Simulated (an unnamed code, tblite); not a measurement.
## A script for Te2W (GFN1-xTB)

These are simulated results from tblite 0.8.0, not measurements. The cell began as a database structure and was relaxed with r2SCAN+rVV10 in plane waves (unnamed code). All runs are without spin polarisation.

The symmetry is P6_3/mmc (No. 194, hexagonal); a = 3.539 Å, c = 14.205 Å in the conventional setting, 25.68 Å³ an atom. Te has 3 W at 2.72 Å; W has 6 Te at 2.72 Å.

tblite solves periodic systems at the zone centre alone, so the script builds a cluster of 3×3×1 conventional cells (54 atoms), which folds in a coarse mesh of k points.

Input script:

```python
import json
from ase import Atoms
from ase.build import make_supercell
from ase.units import Bohr, GPa, Hartree
from tblite.interface import Calculator

atoms = Atoms(['Te', 'Te', 'Te', 'Te', 'W', 'W'],
              cell=[[3.53901332, 0.0, 0.0], [-1.76950666, 3.06487544, 0.0], [0.0, 0.0, 14.20539806]],
              scaled_positions=[[0.333333333, 0.666666667, 0.37670929], [0.666666667, 0.333333333, 0.62329071], [0.666666667, 0.333333333, 0.876633583], [0.333333333, 0.666666667, 0.123366417], [0.333333333, 0.666666667, 0.749961734], [0.666666667, 0.333333333, 0.250038266]],
              pbc=True)
cluster = make_supercell(atoms, [[3, 0, 0], [0, 3, 0], [0, 0, 1]])
calc = Calculator('GFN1-xTB', cluster.numbers, cluster.positions / Bohr, lattice=cluster.cell[:] / Bohr, periodic=cluster.pbc)
calc.set('temperature', 0.02 / Hartree)
calc.set('max-iter', 150)
res = calc.singlepoint()
levels = res.get('orbital-energies') * Hartree
nv = round(res.get('orbital-occupations').sum() / 2)
cells = len(cluster) // len(atoms)
out = {'energy_per_cell': res.get('energy') * Hartree / cells, 'homo': levels[nv - 1], 'lumo': levels[nv],
       'stress': (-res.get('virial') * Hartree / cluster.get_volume() / GPa).tolist(), 'charges': res.get('charges')[:len(atoms)].tolist(), 'electrons': 2 * nv / cells}
json.dump(out, open('results.json', 'w'))
for key, value in out.items():
    print(key, value)
```

Command: `python run.py`.

Output:

```
------------------------------------------------------------
  cycle        total energy    energy error   density error
------------------------------------------------------------
      1     -180.4225172069  -1.8056904E+02   7.5172802E-01
      2     -180.3608198582   6.1697349E-02   4.1207694E-01
      3     -178.9556617066   1.4051582E+00   4.3189201E-01
      4     -180.5039003971  -1.5482387E+00   4.8665298E-03
      5     -180.5024220740   1.4783231E-03   5.6859659E-03
      6     -180.5034907670  -1.0686930E-03   3.8329619E-03
      7     -180.5040002021  -5.0943519E-04   3.0022141E-05
      8     -180.5040002021   3.0837555E-11   3.0017088E-05
      9     -180.5040002219  -1.9807487E-08   2.6539443E-06
------------------------------------------------------------

energy_per_cell -545.7515587756862
homo -7.645107912459604
lumo -6.335227693261598
stress [[-5.830268513795404, -6.715104770166084e-05, -9.71557658880298e-07], [-6.715104770114605e-05, -5.830346071876413, 5.609268692923953e-07], [-9.715576592520694e-07, 5.609268698172579e-07, -3.2301650750926236]]
charges [0.031377048460766305, 0.03137704846076311, 0.031370799139367064, 0.031370799139427946, -0.06274607876603355, -0.06274607876653593]
electrons 36.0
```

The cycle table is in hartree for the whole cluster, and the lines after it are in eV (the energy for one cell). The printed stress is in GPa and positive in compression, and the pressure is its mean diagonal.

GFN1-xTB gives a gap of 1.31 eV. On the same cell, plane-wave PBE (unnamed code, 12×12×2 k points and the special points) gives a gap of 0.87 eV and r2SCAN a gap of 0.98 eV; on shared hosts these took about 19 and 39 core-seconds on the 6-atom cell. Spin-orbit coupling, left out in all these runs, can cut or reorder the gap by tenths of an eV, up to about 1 eV with Pb or Bi. xTB was fitted to molecules, so gaps, charges and pressures of solids can be far off, and the gap also depends on the size of the cluster.

The same script was run on cells scaled at fixed shape and fractional coordinates:

| volume (Å³/atom) | energy (meV/atom) | pressure (GPa, positive in compression) | gap (eV) |
| --- | --- | --- | --- |
| 22.60 | 69.4 | 15.41 | 1.63 |
| 24.14 | -13.3 | 2.82 | 1.46 |
| 25.68 | 0.0 | -4.96 | 1.31 |
| 27.22 | 73.1 | -9.85 | 1.18 |
| 28.76 | 183.9 | -12.95 | 1.07 |

A Birch-Murnaghan fit puts the minimum at 24.63 Å³/atom, 4.1 % below the given cell, with a bulk modulus of 136 GPa at fixed shape.

xTB was fitted mostly to molecules, and a small cluster samples few k points, so gaps, pressures and kinks along a curve can be far from a solid's.

Spin-orbit coupling is left out, which matters wherever the heavy atoms make up the band edges.
